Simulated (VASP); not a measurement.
TePtSe:

```
Pt Te Se
1.0
     3.90767    0.00000    0.00000
    -1.95383    3.38414    0.00000
     0.00000    0.00000    5.34241
Pt Te Se
1 1 1
Direct
  0.33333 0.66667 0.99249
  0.00000 0.00000 0.25261
  0.66667 0.33333 0.75490
```

The cell comes from a database or a generator and needn't be the stable form of this composition.

```yaml
Program: VASP 6.6.1
Task: relaxation of cell and atoms
Functional: LDA
Potentials_or_basis: VASP PAW LDA potentials, release 64 (Pt, Te, Se)
Cutoff: 600 eV
k_mesh: 8 × 8 × 5
Occupations: fermi-dirac, width 0.05 eV
Spin: no spin polarisation
```

At the start: pressure -4.3 GPa; volume 23.55 Å³/atom.

Q: Where does the relaxation end?

A: Over 16 steps the energy falls by 34.7 meV/atom and the volume is 21.34 Å³/atom (-9.4 %); space group P3m1 (No. 156, to 0.05 Å).

Step by step:
```tsv
step	energy change (eV)	largest force (eV/Å)	pressure (GPa)	volume (Å³)
1	0.0000	0.1955	-4.30	70.65
2	0.0485	1.2645	7.78	64.38
3	-0.0378	0.3803	-0.10	68.05
4	-0.0528	0.2974	-0.12	67.44
5	-0.0816	0.4241	0.12	65.62
6	-0.0359	1.0329	2.08	61.88
7	-0.0849	0.4931	0.54	64.95
8	-0.0965	0.3072	-0.55	64.94
9	-0.0991	0.2056	-1.35	64.92
10	-0.1033	0.0818	0.24	63.73
11	-0.1038	0.0101	-0.15	64.02
12	-0.1041	0.0202	0.02	63.98
13	-0.1041	0.0309	0.10	63.96
14	-0.1042	0.0213	-0.01	64.03
15	-0.1042	0.0212	-0.05	64.06
16	-0.1042	0.0064	0.03	64.03
```

Final structure:
```xyz
3
Lattice="3.8923 0.0000 0.0000 -1.9462 3.3709 0.0000 0.0000 0.0000 4.8801" Properties=species:S:1:pos:R:3 pbc="T T T"
Pt    0.0000    2.2472    4.8338
Te    0.0000    0.0000    1.3277
Se    1.9462    1.1236    3.5987
```

The LDA cell relaxation behind this (3 atoms in its input) needed 4 min on one MPI rank of Intel Xeon 6975P-C (Granite Rapids). Launch command: `mpirun -np 1 vasp_std > vasp.out`. The host was shared with other jobs.
